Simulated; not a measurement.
**As2S3: do the settings matter for the field gradients?**

This input was run with an electronic-structure code:

```yaml
crystal:
  lattice:
    - [4.256, 0.0, 0.0]
    - [0.0, 9.577, 0.0]
    - [-4.1198151556, 0.0, 11.4741918534]
  atoms:
    - { symbol: As, position: [0.40195, 0.19171, 0.26469] }
    - { symbol: As, position: [0.59805, 0.69171, 0.23531] }
    - { symbol: As, position: [0.59805, 0.80829, 0.73531] }
    - { symbol: As, position: [0.40195, 0.30829, 0.76469] }
    - { symbol: As, position: [0.12605, 0.32122, 0.48677] }
    - { symbol: As, position: [0.87395, 0.82122, 0.01323] }
    - { symbol: As, position: [0.87395, 0.67878, 0.51323] }
    - { symbol: As, position: [0.12605, 0.17878, 0.98677] }
    - { symbol: S, position: [0.8934, 0.12128, 0.40151] }
    - { symbol: S, position: [0.1066, 0.62128, 0.09849] }
    - { symbol: S, position: [0.1066, 0.87872, 0.59849] }
    - { symbol: S, position: [0.8934, 0.37872, 0.90151] }
    - { symbol: S, position: [0.33728, 0.39723, 0.34738] }
    - { symbol: S, position: [0.66272, 0.89723, 0.15262] }
    - { symbol: S, position: [0.66272, 0.60277, 0.65262] }
    - { symbol: S, position: [0.33728, 0.10277, 0.84738] }
    - { symbol: S, position: [0.56338, 0.29354, 0.12234] }
    - { symbol: S, position: [0.43662, 0.79354, 0.37766] }
    - { symbol: S, position: [0.43662, 0.70646, 0.87766] }
    - { symbol: S, position: [0.56338, 0.20646, 0.62234] }
kpoints:
  mp_grid: { grid: [1, 1, 1] }
scf:
  occupations: { method: fermi_dirac, width: 0.02 }
  max_iter: 75
hamiltonian:
  xc: pbe
  pseudopotentials: { kind: paw }
output:
  forces: true
  stress: true
  populations: true
  efg:
    quadrupole_moments_barn: { As: 0.311, S: -0.0694 }
    contact_densities: true
```

```sh
dft run input.yaml --threads 1 --pin off --max-ram 3072MiB --backend cpu --events-out ev --progress --plain --runs-dir out
```

It converged. Of its output the block on the nuclei alone is shown, without the SCF iterations, energies, forces and stress (one atom of each set):

```
--- PAW observables at the nuclei: V_zz in 10²¹ V/m², potentials from the cell's mean, atoms counted from 1 ---
  atom   1  As V_zz =   -18.161993   η = 0.0578   by run symmetry: allowed   C_q = -136.5772 MHz
            electrostatic potential = -4510.941436 V   contact ρ = 235528.871560 e/Å³
  atom   5  As V_zz =   -17.373949   η = 0.2825   by run symmetry: allowed   C_q = -130.6512 MHz
            electrostatic potential = -4510.933516 V   contact ρ = 235527.098697 e/Å³
  atom   9  S  V_zz =   -21.902370   η = 0.3492   by run symmetry: allowed   C_q = +36.7540 MHz
            electrostatic potential = -1632.009114 V   contact ρ = 19772.796040 e/Å³
  atom  13  S  V_zz =   -21.520259   η = 0.3193   by run symmetry: allowed   C_q = +36.1128 MHz
            electrostatic potential = -1631.902572 V   contact ρ = 19771.352447 e/Å³
  atom  17  S  V_zz =   -21.360511   η = 0.3305   by run symmetry: allowed   C_q = +35.8447 MHz
            electrostatic potential = -1631.692912 V   contact ρ = 19773.175679 e/Å³
```

Task: Can these gradients be trusted, and how do they compare with a run on standard settings?

Result: No. Against the standard input the change is `kpoints.mp_grid.grid`: [7, 3, 3] → [1, 1, 1]; `scf.max_iter`: not typed → 75. A site carries the number of its first atom; V_zz in 10²¹ V/m².

| site | V_zz standard | η standard | V_zz here | η here |
| --- | --- | --- | --- | --- |
| As1 | -16.13 | 0.16 | -18.16 | 0.06 |
| As5 | -17.08 | 0.09 | -17.37 | 0.28 |
| S9 | -17.64 | 0.63 | -21.9 | 0.35 |
| S13 | -17.24 | 0.56 | -21.5 | 0.32 |
| S17 | -17.40 | 0.42 | -21.4 | 0.33 |

The largest change of V_zz is on S13, from -17.24 to -21.5. In per cent, |V_zz| changes by +2 to +13 on As, +23 to +25 on S (all sites that start above 0.5). Where |V_zz| stays above 0.1, η moves most on S9, from 0.63 to 0.35. At these positions the changed run has forces up to 0.8 eV/Å, so its atoms aren't at their own equilibrium. Its pressure is 7 GPa, against 3 GPa in the reference run. SCF iterations: 7 and 9. The changed input holds the Γ point alone as its k-mesh, so its numbers aren't properties of the crystal.

On the reference run: The largest force is 0.3 eV/Å, so the atoms aren't at the calculated equilibrium and relaxing them would move these values.

Timing: of two timed runs behind this (inputs of 20 atoms), the shorter took 7.3 s of wall time and the longer 1.8 min, on one thread of Arm Neoverse V2. The hosts were shared, so the times are rough. The program was a development build.
